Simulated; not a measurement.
# Pressure against volume: ZnAg

```
CELL_PARAMETERS angstrom
3.14234 0.00000 0.00000
0.00000 3.14234 0.00000
0.00000 0.00000 3.14234
ATOMIC_POSITIONS crystal
Zn 0.50000 0.50000 0.50000
Ag 0.00000 0.00000 0.00000
```

Conventional cell: a = 3.142 Å, b = 3.142 Å, c = 3.142 Å, α = 90.00°, β = 90.00°, γ = 90.00°. Zn (atom 1) has 8 Ag at 2.72 Å as nearest neighbours. Ag (atom 2) has 8 Zn at 2.72 Å as nearest neighbours.

The cell is the one relaxed in the Materials Project (mp-1912), not relaxed further here; entries there can be hypothetical.

Methods: DFT, r2SCAN, all-electron LAPW, scalar-relativistic; DFT, r2SCAN, PAW with the program's default frozen-core files, scalar-relativistic.

For LAPW: a Γ-centred 12×12×12 k mesh, Fermi–Dirac smearing of 0.05 eV, basis error target 0.25 meV/atom, no spin polarisation. PAW takes a cutoff of 500 eV at this cell (files made with PBE, cores remade for this functional). The runs share mesh, smearing and spin set-up. Plane-wave (PAW) pressures include the program's estimate of the Pulay term.

The cell above is scaled evenly, with fractional coordinates and shape held.

```json
{"V/V(cell)": "0.9405", "V (Å³/atom)": "14.591", "P, LAPW (GPa)": "7.76", "P, PAW (GPa)": "7.71", "free energy over the lowest listed, PAW (meV/atom)": "20.7"}
{"V/V(cell)": "0.9700", "V (Å³/atom)": "15.049", "P, LAPW (GPa)": "3.55", "P, PAW (GPa)": "3.50", "free energy over the lowest listed, PAW (meV/atom)": "4.8"}
{"V/V(cell)": "1.0000", "V (Å³/atom)": "15.514", "P, LAPW (GPa)": "0.01", "P, PAW (GPa)": "-0.05", "free energy over the lowest listed, PAW (meV/atom)": "0.0"}
{"V/V(cell)": "1.0300", "V (Å³/atom)": "15.980", "P, LAPW (GPa)": "?", "P, PAW (GPa)": "?", "free energy over the lowest listed, PAW (meV/atom)": "?"}
{"V/V(cell)": "1.0600", "V (Å³/atom)": "16.445", "P, LAPW (GPa)": "-5.32", "P, PAW (GPa)": "-5.37", "free energy over the lowest listed, PAW (meV/atom)": "16.8"}
```

Problem. Fill in the row V/V(cell) = 1.0300.

Solution. P, LAPW (GPa) = -2.92, P, PAW (GPa) = -2.97, free energy over the lowest listed, PAW (meV/atom) = 4.5.

Problem. What do Birch–Murnaghan fits to the pressures give?

Solution. LAPW: V0 = 15.51 Å³/atom, B0 = 107 GPa, B0′ = 5.4; PAW: V0 = 15.51 Å³/atom, B0 = 107 GPa, B0′ = 5.4.

PAW's V0 lies -0.05 % from the all-electron value and its B0 0.3 %. Symmetry fixes shape and coordinates here, so this is the relaxed modulus.

Run times: 10 timed runs behind this (inputs of 2 atoms) took 4.5 to 23 s of wall time each (median 17 s), on one thread (processor not recorded). The program was a development build.
